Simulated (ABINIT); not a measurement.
Runs of ABINIT 10.8.3 (patched build) on AlPt3. The structure is cubic, space group Pm-3m (No. 221). Conventional cell: a = 3.890 Å, b = 3.890 Å, c = 3.890 Å, α = 90.00°, β = 90.00°, γ = 90.00°. Pt (site symmetry 4/mmm) has 8 Pt at 2.75 Å and 4 Al at 2.75 Å as nearest neighbours. Around Al (site symmetry m-3m) lie 12 Pt at 2.75 Å. The cell comes from a database or a generator and needn't be the stable form of this composition.

```csv
potentials or basis,cutoff (eV),fine-grid cutoff,gap on the mesh (eV),pressure (GPa)
SPMS NC PBE v1.0,599,-,none,5.0
PseudoDojo NC SR PBE v0.5 standard,1143,-,none,4.9
SG15 NC PBE v1.2,952,-,none,5.8
JTH PAW PBE v2.0,435,870.764 eV,none,5.7
PseudoDojo NC SR PBE v0.4.1 standard,1143,-,none,4.9
PseudoDojo NC SR PBE v0.5 stringent,1143,-,none,4.9
PseudoDojo NC SR PBE v0.4 stringent,1143,-,none,4.9
unnamed-code NC PBE,1143,-,none,(a)
```

Alike in all rows: task single point; level PBE; no spin polarisation; cell as given; k mesh 7 × 7 × 7; smearing fermi-dirac 0.05 eV.

**Question.** Fill in the values left out.

**Answer.** (a) 5.6.

A k mesh can miss the band edges, and the runs leave out spin-orbit coupling on Pt.

A gap of «none» marks a metal or a gap under the smearing width.

The runs don't all hold the same shells in valence.

Cost: 8 timed runs behind this (PBE single point; inputs of 4 atoms) took 33 s to 2.8 min of wall time each (median 2.6 min), on one thread of Arm Neoverse V1. Launch command: `abinit run.abi > log 2>&1`. The hosts were shared with other jobs.
